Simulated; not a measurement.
## Debugging a calculation of Al₃Cu₂

Intended: Al₃Cu₂, r2SCAN, plane waves and PAW. The input:

```yaml
crystal:
  lattice:
    - [4.0919516368, 0.0, 0.0]
    - [-2.0459758184, 3.5437340685, 0.0]
    - [0.0, 0.0, 4.9927787]
  atoms:
    - { symbol: Al, position: [0.0, 0.0, 0.0] }
    - { symbol: Al, position: [0.3333333333, 0.6666666667, 0.34992535] }
    - { symbol: Al, position: [0.3333333333, 0.6666666667, 0.83951213] }
    - { symbol: Cu, position: [0.6666666667, 0.3333333333, 0.65007465] }
    - { symbol: Cu, position: [0.6666666667, 0.3333333333, 0.16048787] }
basis:
  ecutwfc: 500
kpoints:
  mp_grid: { grid: [12, 12, 8] }
hamiltonian:
  xc: r2scan
scf:
  occupations: { method: gaussian, width: 0.1 }
  max_iter: 92
output:
  forces: true
  stress: true
  eigenvalues: true
```

Command:

```bash
dft run input.yaml --threads 1 --pin off --max-ram 2560MiB --backend cpu --events-out ev --progress --plain --runs-dir out
```

Output, shortened (HF is the Harris–Foulkes energy, dr2 the density residual in eV):

```text
Pseudopotential: Al, paw, valence charge 3, recommended cutoff 500 eV (meta_gga)
Pseudopotential: Cu, paw, valence charge 19, recommended cutoff 500 eV (meta_gga)
Crystal: 5 atoms, lattice volume = 72.399 Å³
Basis set: ecut = 500 eV, 1861 PW (Γ), exchange–correlation on 120×120×160 points (64 copies of the dense FFT grid, shifted against one another)
Bands: 29, of which v1, the nominal top of the filled ones, is band 24 counted from 1 (23 counted from 0)
Symmetry: 6 space group operations
Space group: P3m1 (ITA 156), of the structure as read, at distance tolerance 4.2e-5 Å
k-points: 131 of 1152 (time reversal used)
PAW frozen core: Al, regenerated for the run's functional (the file was generated under x = pbe(κ = 0.804, μ = 0.2195), c = pbe(β = 0.0667))
PAW frozen core: Cu, regenerated for the run's functional (the file was generated under x = pbe(κ = 0.804, μ = 0.2195), c = pbe(β = 0.0667))
Initial density: superposition of atomic densities, corrected by the library's trained network
SCF iter   1: HF=-14883.318253 eV  Δρ=3.14e-2  dr2=5.15e-1  dr2_τ=2.12e-2
SCF iter   2: HF=-14883.341554 eV  Δρ=2.23e-2  dr2=1.85e-1  dr2_τ=2.82e-3
SCF iter   3: HF=-14883.279826 eV  Δρ=6.44e-3  dr2=3.91e-2  dr2_τ=9.22e-5
SCF iter   4: HF=-14883.270917 eV  Δρ=2.36e-3  dr2=3.06e-3  dr2_τ=2.44e-5
   ...
SCF iter   8: HF=-14883.270830 eV  Δρ=4.48e-5  dr2=1.83e-6  dr2_τ=1.20e-8
SCF iter   9: HF=-14883.270830 eV  Δρ=3.18e-5  dr2=7.27e-7  dr2_τ=2.35e-9
SCF iter  10: F=-14883.270830 eV  HF=-14883.270830 eV  Δρ=9.28e-6  dr2=6.56e-8  dr2_τ=1.69e-10
SCF 1 converged in 10 iterations: F = -14883.270830 eV  dr2 = 6.56e-8
SCF converged after 10 iterations
Free energy (F): -14883.270830 eV
E sigma→0 (E₀):  -14883.267025 eV
Entropy (-TS):   -0.007611 eV (-1.522 meV/atom)
Fermi energy:    11.182190 eV
--- Forces (eV/Å), atoms counted from 1 ---
  atom   1  Al     0.00000000    -0.00000000     0.62981561
  atom   2  Al     0.00000000     0.00000000     0.26917919
  atom   3  Al    -0.00000000     0.00000000    -0.45319098
  atom   4  Cu    -0.00000000     0.00000000    -0.04078000
  atom   5  Cu    -0.00000000     0.00000000    -0.40499062
--- Stress (GPa, compression-positive) ---
        3.920538       0.000000       0.000000
       -0.000000       3.920538      -0.000000
        0.000000      -0.000000       9.301198
  P = ⅓ Tr σ = 5.7141 GPa (57.141 kbar)
```

Question: What is the cause?
A. A smearing that washes the moments out
B. Two atoms' positions swapped
C. An atom left out of the cell, with fixed occupations
D. Starting moments far too small
E. Spin-orbit coupling without non-collinear spin

Answer: B. Two unlike atoms sit on each other's sites. The cure is the atoms on their own sites.

Fix (which also takes the iteration limit of the reference run):

```diff
 crystal:
   atoms:
-    - { symbol: Al, position: [0.3333333333, 0.6666666667, 0.83951213] }
-    - { symbol: Cu, position: [0.6666666667, 0.3333333333, 0.65007465] }
+    - { symbol: Al, position: [0.66666667, 0.33333333, 0.65007465] }
+    - { symbol: Cu, position: [0.33333333, 0.66666667, 0.83951213] }
 scf:
-  max_iter: 92
```

Result of the mended run: a pressure of 0.50 GPa, a largest force of 0.017 eV/Å, no gap. The faulty run's energy lay 281 meV per atom higher.

The mended run took 80 s on 1 thread of Intel(R) Xeon(R) Processor @ 2.50GHz (Skylake/Cascade Lake), on a shared host, peak memory 0.69 GiB.